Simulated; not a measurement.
The system is CsSnI3.

```xyz
5
Lattice="6.2057 0.0000 0.0000 0.0000 6.2057 0.0000 0.0000 0.0000 6.2057" Properties=species:S:1:pos:R:3 pbc="T T T"
Cs    0.0000    0.0000    0.0000
I     3.1029    3.1029    0.0000
I     3.1029    0.0000    3.1029
I     0.0000    3.1029    3.1029
Sn    3.1029    3.1029    3.1029
```

Base run:

- Program: an electronic-structure code
- Functional: PBE
- Potentials or basis: all-electron LAPW, scalar-relativistic
- Cutoff: 174 eV (chosen from the basis error)
- Basis error allowed: 0.002 eV/atom
- k mesh: 5 × 5 × 5
- Occupations: fermi-dirac, width 0.05 eV
- Spin: no spin polarisation

Its results: pressure 0.5 GPa.

Task: The run is repeated on the same cell with these changes: functional from PBE to r2SCAN. What comes out?

Result: Pressure 0.0 GPa.

Caveats: the cell was measured hot, at 500 K.

Timing: of two timed runs behind this (inputs of 5 atoms), the shorter took 8.4 s of wall time and the longer 10 s, on 4 threads of Intel Xeon 6975P-C (Granite Rapids). The hosts were shared, and the program was a development build.
